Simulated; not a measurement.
## TiNi under changes of volume

One of the cells (13.684 Å³/atom); the others are scaled copies at fixed shape and fractional positions:

```
Ni Ti
1.0
     2.88370    0.00000    0.00000
     0.00000    4.10620    0.00000
    -0.64457    0.00000    4.62268
Ni Ti
2 2
Direct
  0.03870 0.75000 0.17480
  0.96130 0.25000 0.82520
  0.58870 0.25000 0.28160
  0.41130 0.75000 0.71840
```

```yaml
Program: an electronic-structure code
Functional: r2SCAN
Potentials_or_basis: all-electron LAPW, scalar-relativistic
Cutoff: 274 eV (chosen from the basis error)
Basis_error_allowed: 0.002 eV/atom
k_mesh: 9 × 7 × 6
Occupations: fermi-dirac, width 0.05 eV
Spin: collinear spin, ferromagnetic start
Starting_moments: "[1.0, 1.0, 1.0, 1.0] μB"
```

```csv
volume (Å³/atom),energy over the lowest point (meV/atom),pressure (GPa),largest force (eV/Å)
12.863,?,?,?
13.137,3.38,3.9,0.148
13.411,0.00,0.1,0.128
13.684,2.74,-3.2,0.159
13.958,10.98,-6.3,0.188
14.232,24.12,-9.0,0.215
14.505,41.71,-11.5,0.239
```

Problem. What does the run at 12.863 Å³/atom give?

Solution. Energy over the lowest point 13.57 meV/atom; pressure 8.1 GPa; largest force 0.234 eV/Å.

Worked out: A Birch-Murnaghan fit of order 3 (a polynomial in V^(-2/3)) to the other rows has its minimum at 13.42 Å³/atom with B0 = V·E''(V) = 174 GPa and B' = 4.2 at fixed shape and positions, which overstates the stiffness. It gives 13.54 meV/atom at 12.863 Å³/atom, against the run's 13.57, and -dE/dV = 8.1 GPa, against 8.1.

Energies are extrapolated to zero smearing.

Caveats: the starting moments weren't kept.

Timing: 7 timed runs behind this (r2SCAN single point; inputs of 4 atoms) took 75 s to 1.7 min of wall time each (median 82 s), on 4 threads of Intel Xeon Platinum 8375C (Ice Lake). Launch command: `dft run input.yaml --threads 4 --pin off --max-ram 12288MiB --backend cpu --events-out ev --progress --plain --runs-dir out`. The hosts were shared, so the times are rough. The program was a development build.
